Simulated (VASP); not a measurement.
# TaN (P6_3/mmc) in VASP: further runs

One crystal, TaN, is run at these levels: LDA+U; tasks: single point.

Program: VASP 6.6.1. These are calculated values, not measurements. Logs are shortened: lines on timing, memory, paths and dates and some standing lists are left out, and cuts for length are marked.

**1. The structure**

Symmetry: P6_3/mmc, No. 194, hexagonal system. The conventional cell has a = 3.048 Å, b = 3.048 Å, c = 4.918 Å, α = 90.00°, β = 90.00°, γ = 120.00°. Ta (site symmetry -3m) is surrounded by 6 N at 2.15 Å and 2 Ta at 2.46 Å. N (site symmetry -6m2) has 6 Ta at 2.15 Å as nearest neighbours.

**2. Single point, LDA+U, collinear spin, ferromagnetic start**

INCAR reads:

```
SYSTEM = TaN
PREC = Accurate
ENCUT = 520
EDIFF = 1E-6
ISMEAR = 0
SIGMA = 0.05
LREAL = .False.
LASPH = .True.
NELM = 100
ALGO = Fast
ISIF = 2
LWAVE = .False.
LCHARG = .True.
ISPIN = 2
MAGMOM = 0.5 0.5 0 0
LORBIT = 11
LMAXMIX = 4
LDAU = .True.
LDAUTYPE = 2
LDAUL = 2 -1
LDAUU = 6 0
LDAUJ = 0 0
LDAUPRINT = 1
LELF = .True.
LVHAR = .True.
```

KPOINTS reads:

```
Automatic mesh
0
Gamma
  7 7 4
  0 0 0
```

POSCAR reads:

```
TaN
1.0
    3.0480018400      0.0000000000      0.0000000000
   -1.5240009200      2.6396470300      0.0000000000
    0.0000000000      0.0000000000      4.9179997800
Ta N
2 2
Direct
    0.0000000000      0.0000000000      0.0000000000
    0.0000000000      0.0000000000      0.5000000000
    0.3333333333      0.6666666667      0.2500000000
    0.6666666667      0.3333333333      0.7500000000
```

Potentials or basis: VASP PAW LDA potentials, release 64 (Ta_pv, N).

Launch:

```sh
cat potpaw_LDA.64/Ta_pv/POTCAR potpaw_LDA.64/N/POTCAR > POTCAR
mpirun -np 1 vasp_std > vasp.out
```

OUTCAR:

```text
SYSTEM = TaN
   PREC = Accurate
   ENCUT = 520
   EDIFF = 1E-6
   ISMEAR = 0
   LREAL = .False.
   LASPH = .True.
   NELM = 100
   ISIF = 2
   ISPIN = 2
   LORBIT = 11

 ion  position               nearest neighbor table
   1  0.000  0.000  0.000-   3 2.15   4 2.15   4 2.15   3 2.15   4 2.15   3 2.15   2 2.46   2 2.46

   2  0.000  0.000  0.500-   3 2.15   4 2.15   4 2.15   3 2.15   4 2.15   3 2.15   1 2.46   1 2.46

   3  0.333  0.667  0.250-   1 2.15   2 2.15   1 2.15   2 2.15   1 2.15   2 2.15
   4  0.667  0.333  0.750-   1 2.15   2 2.15   1 2.15   2 2.15   1 2.15   2 2.15

  LATTYP: Found a hexagonal cell.
 ALAT       =     3.0480018400
 C/A-ratio  =     1.6135160142

  Lattice vectors:

 A1 = (   3.0480018400,   0.0000000000,   0.0000000000)
 A2 = (  -1.5240009200,   2.6396470300,   0.0000000000)
 A3 = (   0.0000000000,   0.0000000000,   4.9179997800)

Analysis of symmetry for initial positions (statically):
=====================================================================
 Subroutine PRICEL returns:
 Original cell was already a primitive cell.

 Routine SETGRP: Setting up the symmetry group for a
 hexagonal supercell.

 Subroutine GETGRP returns: Found 24 space group operations
 (whereof 12 operations were pure point group operations)
 out of a pool of 24 trial point group operations.

The static configuration has the point symmetry D_3d.
 The point group associated with its full space group is D_6h.

Analysis of symmetry for dynamics (positions and initial velocities):
=====================================================================
 Subroutine PRICEL returns:
 Original cell was already a primitive cell.

 Routine SETGRP: Setting up the symmetry group for a
 hexagonal supercell.

 Subroutine GETGRP returns: Found 24 space group operations
 (whereof 12 operations were pure point group operations)
 out of a pool of 24 trial point group operations.

The dynamic configuration has the point symmetry D_3d.
 The point group associated with its full space group is D_6h.

Analysis of structural, dynamic, and magnetic symmetry:
=====================================================================
 Subroutine PRICEL returns:
 Original cell was already a primitive cell.

 Routine SETGRP: Setting up the symmetry group for a
 hexagonal supercell.

 Subroutine GETGRP returns: Found 24 space group operations
 (whereof 12 operations were pure point group operations)
 out of a pool of 24 trial point group operations.

The overall configuration has the point symmetry D_3d.
 The point group associated with its full space group is D_6h.

 Subroutine INISYM returns: Found 24 space group operations
 (whereof 12 operations are pure point group operations),
 and found     1 'primitive' translations

----------------------------------------------------------------------------------------

                                     Primitive cell

  volume of cell :      39.5685

  direct lattice vectors                    reciprocal lattice vectors
     3.048001840  0.000000000  0.000000000     0.328083791  0.189419265  0.000000000
    -1.524000920  2.639647030  0.000000000     0.000000000  0.378838530  0.000000000
     0.000000000  0.000000000  4.917999780     0.000000000  0.000000000  0.203334698

  length of vectors
     3.048001840  3.048001845  4.917999780     0.378838530  0.378838530  0.203334698

  position of ions in fractional coordinates (direct lattice)
     0.000000000  0.000000000  0.000000000
     0.000000000  0.000000000  0.500000000
     0.333333333  0.666666667  0.250000000
     0.666666667  0.333333333  0.750000000

  ion indices of the primitive-cell ions
   primitive index   ion index
                 1           1
                 2           2
                 3           3
                 4           4

----------------------------------------------------------------------------------------

 KPOINTS: Automatic mesh

Automatic generation of k-mesh.
 Grid dimensions read from file:
 generate k-points for:    7    7    4

 Generating k-lattice:

[... 93 lines left out ...]
   LEPSILON=     F    determine dielectric tensor
   LRPA    =     F    only Hartree local field effects (RPA)
 spin polarized calculation
 RMM-DIIS sequential band-by-band and
 Gauss-broadening in eV      SIGMA  =   0.05
  energy-cutoff  :      520.00
  volume of cell :       39.57
 maximum number of plane-waves:      1087
 NGX is ok and might be reduce to    24
   NGX = 11   NGY = 11   NGZ = 19

 number of electron      32.0000002 magnetization       0.0000834

atom =   1  type =  1  l = 2

 onsite density matrix

spin component  1

  0.2100 -0.0000  0.0000  0.0099 -0.0000
 -0.0000  0.2488  0.0000  0.0000  0.0099
  0.0000  0.0000  0.3956  0.0000  0.0000
  0.0099  0.0000  0.0000  0.2488 -0.0000
 -0.0000  0.0099  0.0000 -0.0000  0.2100

spin component  2

  0.2100 -0.0000  0.0000  0.0099 -0.0000
 -0.0000  0.2487  0.0000  0.0000  0.0099
  0.0000  0.0000  0.3956  0.0000  0.0000
  0.0099  0.0000  0.0000  0.2487 -0.0000
 -0.0000  0.0099  0.0000 -0.0000  0.2100

 occupancies and eigenvectors

  o =  0.2076  v =  0.0000  0.0000  0.0000  0.0000  0.0000  0.9724 -0.0000 -0.0000 -0.2332  0.0000      0.0000  0.0000  0.0000  0.0000  0.0000  0.0000  0.0000  0.0000  0.0000  0.0000
  o =  0.2076  v =  0.0000  0.0000  0.0000  0.0000  0.0000  0.0000  0.2332  0.0000 -0.0000 -0.9724      0.0000  0.0000  0.0000  0.0000  0.0000  0.0000  0.0000  0.0000  0.0000  0.0000
  o =  0.2076  v =  0.9724 -0.0000 -0.0000 -0.2332  0.0000  0.0000  0.0000  0.0000  0.0000  0.0000      0.0000  0.0000  0.0000  0.0000  0.0000  0.0000  0.0000  0.0000  0.0000  0.0000
  o =  0.2076  v =  0.0000  0.2332  0.0000 -0.0000 -0.9724  0.0000  0.0000  0.0000  0.0000  0.0000      0.0000  0.0000  0.0000  0.0000  0.0000  0.0000  0.0000  0.0000  0.0000  0.0000
  o =  0.2511  v =  0.0000  0.0000  0.0000  0.0000  0.0000  0.2332 -0.0000 -0.0000  0.9724 -0.0000      0.0000  0.0000  0.0000  0.0000  0.0000  0.0000  0.0000  0.0000  0.0000  0.0000
  o =  0.2511  v =  0.0000  0.0000  0.0000  0.0000  0.0000  0.0000  0.9724 -0.0000  0.0000  0.2332      0.0000  0.0000  0.0000  0.0000  0.0000  0.0000  0.0000  0.0000  0.0000  0.0000
  o =  0.2511  v =  0.2332  0.0000 -0.0000  0.9724  0.0000  0.0000  0.0000  0.0000  0.0000  0.0000      0.0000  0.0000  0.0000  0.0000  0.0000  0.0000  0.0000  0.0000  0.0000  0.0000
  o =  0.2511  v =  0.0000 -0.9724  0.0000  0.0000 -0.2332  0.0000  0.0000  0.0000  0.0000  0.0000      0.0000  0.0000  0.0000  0.0000  0.0000  0.0000  0.0000  0.0000  0.0000  0.0000
  o =  0.3956  v =  0.0000  0.0000  1.0000 -0.0000  0.0000  0.0000  0.0000  0.0000  0.0000  0.0000      0.0000  0.0000  0.0000  0.0000  0.0000  0.0000  0.0000  0.0000  0.0000  0.0000
  o =  0.3956  v =  0.0000  0.0000  0.0000  0.0000  0.0000 -0.0000 -0.0000 -1.0000 -0.0000 -0.0000      0.0000  0.0000  0.0000  0.0000  0.0000  0.0000  0.0000  0.0000  0.0000  0.0000

atom =   2  type =  1  l = 2

 onsite density matrix

spin component  1

  0.2100  0.0000 -0.0000 -0.0099 -0.0000
  0.0000  0.2488 -0.0000  0.0000 -0.0099
 -0.0000 -0.0000  0.3956 -0.0000  0.0000
 -0.0099  0.0000 -0.0000  0.2488  0.0000
 -0.0000 -0.0099  0.0000  0.0000  0.2100

spin component  2

  0.2100  0.0000 -0.0000 -0.0099 -0.0000
  0.0000  0.2487 -0.0000  0.0000 -0.0099
 -0.0000 -0.0000  0.3956 -0.0000  0.0000
 -0.0099  0.0000 -0.0000  0.2487  0.0000
 -0.0000 -0.0099  0.0000  0.0000  0.2100

 occupancies and eigenvectors

  o =  0.2076  v =  0.0000  0.0000  0.0000  0.0000  0.0000  0.9724  0.0000 -0.0000  0.2332  0.0000      0.0000  0.0000  0.0000  0.0000  0.0000  0.0000  0.0000  0.0000  0.0000  0.0000
  o =  0.2076  v =  0.0000  0.0000  0.0000  0.0000  0.0000 -0.0000  0.2332 -0.0000 -0.0000  0.9724      0.0000  0.0000  0.0000  0.0000  0.0000  0.0000  0.0000  0.0000  0.0000  0.0000
  o =  0.2076  v =  0.9724  0.0000 -0.0000  0.2332  0.0000  0.0000  0.0000  0.0000  0.0000  0.0000      0.0000  0.0000  0.0000  0.0000  0.0000  0.0000  0.0000  0.0000  0.0000  0.0000
  o =  0.2076  v = -0.0000  0.2332 -0.0000 -0.0000  0.9724  0.0000  0.0000  0.0000  0.0000  0.0000      0.0000  0.0000  0.0000  0.0000  0.0000  0.0000  0.0000  0.0000  0.0000  0.0000
  o =  0.2511  v =  0.0000  0.0000  0.0000  0.0000  0.0000 -0.2332  0.0000  0.0000  0.9724 -0.0000      0.0000  0.0000  0.0000  0.0000  0.0000  0.0000  0.0000  0.0000  0.0000  0.0000
  o =  0.2511  v =  0.0000  0.0000  0.0000  0.0000  0.0000 -0.0000 -0.9724 -0.0000  0.0000  0.2332      0.0000  0.0000  0.0000  0.0000  0.0000  0.0000  0.0000  0.0000  0.0000  0.0000
  o =  0.2511  v = -0.2332  0.0000  0.0000  0.9724 -0.0000  0.0000  0.0000  0.0000  0.0000  0.0000      0.0000  0.0000  0.0000  0.0000  0.0000  0.0000  0.0000  0.0000  0.0000  0.0000
  o =  0.2511  v = -0.0000 -0.9724 -0.0000  0.0000  0.2332  0.0000  0.0000  0.0000  0.0000  0.0000      0.0000  0.0000  0.0000  0.0000  0.0000  0.0000  0.0000  0.0000  0.0000  0.0000
  o =  0.3956  v =  0.0000  0.0000 -1.0000  0.0000 -0.0000  0.0000  0.0000  0.0000  0.0000  0.0000      0.0000  0.0000  0.0000  0.0000  0.0000  0.0000  0.0000  0.0000  0.0000  0.0000
  o =  0.3956  v =  0.0000  0.0000  0.0000  0.0000  0.0000  0.0000  0.0000 -1.0000  0.0000 -0.0000      0.0000  0.0000  0.0000  0.0000  0.0000  0.0000  0.0000  0.0000  0.0000  0.0000

 number of electron      32.0000002 magnetization      -0.0000284

 Free energy of the ion-electron system (eV)
  ---------------------------------------------------
  ext. energy  EPLUGINS =         0.00000000
  ---------------------------------------------------
  free energy    TOTEN  =       -34.68901617 eV

  energy without entropy =      -34.68732687  energy(sigma->0) =      -34.68817152

 E-fermi :  10.5785     XC(G=0): -13.9864

 val. band max:       10.5710470820   @ k =   0.4286   0.1429   0.2500
 cond. band min:      10.7597120703   @ k =   0.0000   0.0000   0.5000
 fundamental gap:      0.1886649883
 Fermi energy:        10.5784859387

 spin component 1

 k-point     1 :       0.0000    0.0000    0.0000
  band No.  band energies     occupation
      1     -27.5467      1.00000
      2     -25.7944      1.00000
      3     -25.7944      1.00000
      4     -25.4211      1.00000
      5     -25.4211      1.00000
      6     -24.5186      1.00000
[... 565 lines left out ...]
     20      13.3937      0.00000
     21      15.9540      0.00000
 Fermi energy:        10.5784859387

 spin component 2

 k-point     1 :       0.0000    0.0000    0.0000
  band No.  band energies     occupation
      1     -27.5468      1.00000
      2     -25.7945      1.00000
      3     -25.7945      1.00000
      4     -25.4212      1.00000
      5     -25.4212      1.00000
      6     -24.5187      1.00000
[... 565 lines left out ...]
     20      13.3937      0.00000
     21      15.9540      0.00000

------------------------ aborting loop because EDIFF is reached ----------------------------------------

  FORCE on cell =-STRESS in cart. coord.  units (eV):
  Direction    XX          YY          ZZ          XY          YZ          ZX
  --------------------------------------------------------------------------------------
  -------------------------------------------------------------------------------------
  Total        8.7758865      8.7758865     31.2042472      0.0000000     -0.0000000      0.0000000
  in kB      355.3464580    355.3464596   1263.4984229      0.0000000     -0.0000000      0.0000000
  external PRESSURE =     658.0637802 kB  Pullay stress =       0.0000000 kB

 VOLUME and BASIS-vectors are now :
 -----------------------------------------------------------------------------
  energy-cutoff  :      520.00
  volume of cell :       39.57
      direct lattice vectors                 reciprocal lattice vectors
     3.048001840  0.000000000  0.000000000     0.328083791  0.189419265  0.000000000
    -1.524000920  2.639647030  0.000000000     0.000000000  0.378838530  0.000000000
     0.000000000  0.000000000  4.917999780     0.000000000  0.000000000  0.203334698

 POSITION                                       TOTAL-FORCE (eV/Angst)
 -----------------------------------------------------------------------------------
      0.00000      0.00000      0.00000         0.000000      0.000000      0.000000
      0.00000      0.00000      2.45900         0.000000      0.000000      0.000000
     -0.00000      1.75976      1.22950        -0.000000      0.000000      0.000000
      1.52400      0.87988      3.68850         0.000000     -0.000000     -0.000000
 -----------------------------------------------------------------------------------
    total drift:                               -0.000000      0.000000      0.000000

  FREE ENERGIE OF THE ION-ELECTRON SYSTEM (eV)
  ---------------------------------------------------
  free  energy   TOTEN  =       -34.6890161682 eV

  energy  without entropy=      -34.6873268741  energy(sigma->0) =      -34.68817152

 total charge

# of ion       s       p       d       tot
------------------------------------------
    1        0.346   6.318   2.570   9.233
    2        0.346   6.318   2.570   9.233
    3        1.226   2.597   0.000   3.823
    4        1.226   2.597   0.000   3.823
--------------------------------------------------
tot          3.144  17.830   5.140  26.114

 magnetization (x)

# of ion       s       p       d       tot
------------------------------------------
    1        0.000  -0.000   0.000   0.000
    2        0.000  -0.000   0.000   0.000
    3        0.000  -0.000   0.000  -0.000
    4        0.000  -0.000   0.000  -0.000
--------------------------------------------------
tot          0.000  -0.000   0.000  -0.000
```

Run time: 26 s. Hardware: 1 thread of Intel Xeon Platinum 8488C (Sapphire Rapids), shared host; peak memory 0.17 GiB.

Results:

| Property | Result |
| --- | --- |
| Free energy | -34.6890 eV |
| Pressure | 65.8 GPa |
| Band gap on the k mesh | none (metal or under the smearing width) |
| Net moment | 0.00 μB per cell |
| Valence electrons inside the program's atomic spheres | Ta 9.23; N 3.82 |

Levels at points of the mesh, in eV from the Fermi level:
Spin up:
| k point | band 13 | band 14 | band 15 | band 16 | band 17 | band 18 | band 19 | band 20 |
| --- | --- | --- | --- | --- | --- | --- | --- | --- |
| (0.00, 0.00, 0.00) | -4.06 | -4.06 | -4.05 | -1.67 | -1.67 | -0.30 | -0.30 | 2.35 |
| (0.00, 0.00, 0.50) | -6.48 | -6.48 | -0.45 | -0.45 | 0.18 | 0.18 | 0.18 | 0.18 |
Spin down:
| k point | band 12 | band 13 | band 14 | band 15 | band 16 | band 17 | band 18 | band 19 | band 20 | band 21 |
| --- | --- | --- | --- | --- | --- | --- | --- | --- | --- | --- |
| (0.00, 0.00, 0.00) | -5.69 | -4.06 | -4.06 | -4.05 | -1.67 | -1.67 | -0.30 | -0.30 | 2.35 | 3.70 |
| (0.00, 0.00, 0.50) | -6.48 | -6.48 | -6.48 | -0.45 | -0.45 | 0.18 | 0.18 | 0.18 | 0.18 | 4.78 |

Eigenvalues of the final occupation matrices:
| site | spin | trace | eigenvalues |
| --- | --- | --- | --- |
| site 1 d | 1 | 1.31 | 0.21 0.21 0.25 0.25 0.40 |
| site 1 d | 2 | 1.31 | 0.21 0.21 0.25 0.25 0.40 |
| site 2 d | 1 | 1.31 | 0.21 0.21 0.25 0.25 0.40 |
| site 2 d | 2 | 1.31 | 0.21 0.21 0.25 0.25 0.40 |

Caveat: the pressure on the cell as given is tens of GPa. The run has no spin-orbit coupling, so splittings on Ta are missing.

(Continued in part 2 of 2.)
